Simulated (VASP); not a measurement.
# GaP (P6_3mc) in VASP: notebook, part 2 of 2

VASP 6.6.1. Earlier steps stand in the parts before.

## (3) Relaxation of cell and atoms, RPBE+D4

The input, INCAR:

```
SYSTEM = GaP
ALGO = Normal
EDIFF = 1E-7
EDIFFG = -0.02
ENCUT = 600
GGA = RP
IBRION = 2
ISIF = 3
ISMEAR = -1
IVDW = 13
LASPH = .TRUE.
LCHARG = .FALSE.
LREAL = .FALSE.
LWAVE = .FALSE.
NELM = 100
NSW = 40
PREC = Accurate
SIGMA = 0.05
```

The input, KPOINTS:

```
k-points
0
G
  8 8 4
  0 0 0
```

The input, POSCAR:

```
GaP
1.0
    3.8417188846      0.0000000000      0.0000000000
   -1.9208594423      3.3270261483      0.0000000000
    0.0000000000      0.0000000000      6.3329327300
Ga P
2 2
Direct
    0.3333333333      0.6666666667      0.0000544900
    0.6666666667      0.3333333333      0.5000544900
    0.3333333333      0.6666666667      0.3739455100
    0.6666666667      0.3333333333      0.8739455100
```

Potentials or basis: VASP PAW PBE potentials, release 64 (Ga_d, P).

On the command line:

```console
cat potpaw_PBE.64/Ga_d/POTCAR potpaw_PBE.64/P/POTCAR > POTCAR
mpirun -np 1 vasp_std > vasp.out
```

OUTCAR:

```text
SYSTEM = GaP
   EDIFF = 1E-7
   EDIFFG = -0.02
   ENCUT = 600
   GGA = RP
   IBRION = 2
   ISIF = 3
   ISMEAR = -1
   IVDW = 13
   LASPH = .TRUE.
   LREAL = .FALSE.
   NELM = 100
   NSW = 40
   PREC = Accurate

 ion  position               nearest neighbor table
   1  0.333  0.667  0.000-   4 2.36   4 2.36   4 2.36   3 2.37
   2  0.667  0.333  0.500-   3 2.36   3 2.36   3 2.36   4 2.37
   3  0.333  0.667  0.374-   2 2.36   2 2.36   2 2.36   1 2.37
   4  0.667  0.333  0.874-   1 2.36   1 2.36   1 2.36   2 2.37

  LATTYP: Found a hexagonal cell.
 ALAT       =     3.8417188846
 C/A-ratio  =     1.6484633364

  Lattice vectors:

 A1 = (   3.8417188846,   0.0000000000,   0.0000000000)
 A2 = (  -1.9208594423,   3.3270261483,   0.0000000000)
 A3 = (   0.0000000000,   0.0000000000,   6.3329327300)

Analysis of symmetry for initial positions (statically):
=====================================================================
 Subroutine PRICEL returns:
 Original cell was already a primitive cell.

 Routine SETGRP: Setting up the symmetry group for a
 hexagonal supercell.

 Subroutine GETGRP returns: Found 12 space group operations
 (whereof  6 operations were pure point group operations)
 out of a pool of 24 trial point group operations.

The static configuration has the point symmetry C_3v.
 The point group associated with its full space group is C_6v.

Analysis of symmetry for dynamics (positions and initial velocities):
[... 150 lines left out ...]
  volume of cell :       80.94
 maximum number of plane-waves:      2743
 NGX is ok and might be reduce to    32
   NGX = 15   NGY = 15   NGZ = 25

--------------------------------------- Ionic step        1  -------------------------------------------

 number of electron      36.0000003 magnetization

 Free energy of the ion-electron system (eV)
  ---------------------------------------------------
  ext. energy  EPLUGINS =         0.00000000
  ---------------------------------------------------
  free energy    TOTEN  =       -16.82331420 eV

  energy without entropy =      -16.82331419  energy(sigma->0) =      -16.82331420

------------------------ aborting loop because EDIFF is reached ----------------------------------------

  DFT-D4 for vdW energy calculation

  Edisp (eV):   -3.13411
[... 75 lines left out ...]
--------------------------------------- Ionic step        3  -------------------------------------------

 number of electron      35.9999994 magnetization

 Free energy of the ion-electron system (eV)
  ---------------------------------------------------
  ext. energy  EPLUGINS =         0.00000000
  ---------------------------------------------------
  free energy    TOTEN  =       -16.73655521 eV

  energy without entropy =      -16.73655520  energy(sigma->0) =      -16.73655520

 E-fermi :   5.9088     XC(G=0):  -9.7994

 val. band max:        5.1581916022   @ k =   0.0000   0.0000   0.0000
 cond. band min:       6.6868372539   @ k =   0.0000   0.0000   0.0000
 fundamental gap:      1.5286456517
 Fermi energy:         5.9087944429

 k-point     1 :       0.0000    0.0000    0.0000
  band No.  band energies     occupation
      1      -9.6365      2.00000
      2      -9.5436      2.00000
      3      -9.5384      2.00000
      4      -9.5384      2.00000
      5      -9.5226      2.00000
      6      -9.5226      2.00000
[... 589 lines left out ...]
     21       8.6824      0.00000
     22       8.6824      0.00000

 [... further k-points ...]

------------------------ aborting loop because EDIFF is reached ----------------------------------------

  DFT-D4 for vdW energy calculation

  Edisp (eV):   -3.23924
[... 27 lines left out ...]
  FREE ENERGIE OF THE ION-ELECTRON SYSTEM (eV)
  ---------------------------------------------------
  free  energy   TOTEN  =       -19.9757940226 eV

  energy  without entropy=      -19.9757940141  energy(sigma->0) =      -19.97579402

 reached required accuracy - stopping structural energy minimisation
```

OSZICAR:

```text
N       E                     dE             d eps       ncg     rms          rms(c)
[... 32 lines left out ...]
DAV:   2    -0.167513636473E+02    0.47680E-01   -0.11323E-01  1688   0.648E+00    0.720E-01
DAV:   3    -0.167377150980E+02    0.13649E-01   -0.21504E-02  1680   0.264E+00    0.123E-01
DAV:   4    -0.167367264387E+02    0.98866E-03   -0.29437E-03  1594   0.769E-01    0.534E-02
DAV:   5    -0.167365699274E+02    0.15651E-03   -0.18179E-04  1778   0.156E-01    0.272E-02
DAV:   6    -0.167365550027E+02    0.14925E-04   -0.31089E-05  1816   0.621E-02    0.114E-02
DAV:   7    -0.167365546895E+02    0.31317E-06   -0.44263E-06  1526   0.358E-02    0.498E-03
DAV:   8    -0.167365552179E+02   -0.52840E-06   -0.12141E-06  1518   0.916E-03    0.537E-04
DAV:   9    -0.167365552089E+02    0.89949E-08   -0.19562E-07  1228   0.634E-03
   3 F= -.19975794E+02 E0= -.19975794E+02  d E =-.183683E-01
```

It took 89 s on 1 thread of Intel Xeon 6975P-C (Granite Rapids), shared host; peak memory 0.26 GiB.

What came out:

```yaml
Free_energy: -19.9758 eV
Relaxed_volume: 19.64 Å³/atom
Relaxed_cell: a = 3.804 Å, b = 3.804 Å, c = 6.270 Å, α = 90.00°, β = 90.00°, γ = 120.00°
Space_group_after_relaxing_to_0.05_Å: P6_3mc (No. 186)
Energy_gained_by_relaxing: 4.6 meV/atom
Ionic_steps: 3
Pressure_after_relaxing: 0.0 GPa
Largest_force_after_relaxing: 0.015 eV/Å
Band_gap_on_the_k_mesh: 1.53 eV, direct
Dispersion_energy_per_atom: -0.810 eV
```

Forces on the atoms (eV/Å):
```
Ga   0.000  0.000  0.015
Ga   0.000  0.000  0.015
P    0.000  0.000 -0.015
P    0.000  0.000 -0.015
```

Stress tensor (GPa, compression positive):
```
-0.04  0.00  0.00
 0.00 -0.04  0.00
 0.00  0.00  0.07
```

The path:
| step | energy change (eV) | largest force (eV/Å) | pressure (GPa) | volume (Å³) |
| --- | --- | --- | --- | --- |
| 1 | 0.0000 | 0.0137 | -2.42 | 80.94 |
| 2 | -0.0136 | 0.0151 | 1.34 | 77.42 |
| 3 | -0.0184 | 0.0150 | 0.00 | 78.58 |

Final structure:
```
CELL_PARAMETERS angstrom
3.80413 0.00000 0.00000
-1.90206 3.29447 0.00000
0.00000 0.00000 6.26987
ATOMIC_POSITIONS crystal
Ga 0.33333 0.66667 0.00012
Ga 0.66667 0.33333 0.50012
P 0.33333 0.66667 0.37388
P 0.66667 0.33333 0.87388
```

Levels at points of the mesh, in eV from the valence-band top:
```
           k point  band 15  band 16  band 17  band 18  band 19  band 20  band 21  band 22
(0.00, 0.00, 0.00)    -1.29    -0.19     0.00     0.00     1.53     2.22     3.66     3.66
(0.50, 0.00, 0.00)    -4.33    -2.85    -2.56    -1.25     1.57     3.03     3.87     4.64
(0.00, 0.00, 0.50)    -0.73    -0.73    -0.73    -0.73     2.32     2.32     4.44     4.44
(0.50, 0.00, 0.50)    -2.25    -2.25    -2.18    -2.18     1.80     1.80     3.05     3.05
```

Caveat: the PAW data sets were made with another functional, which shifts forces and pressure a little.
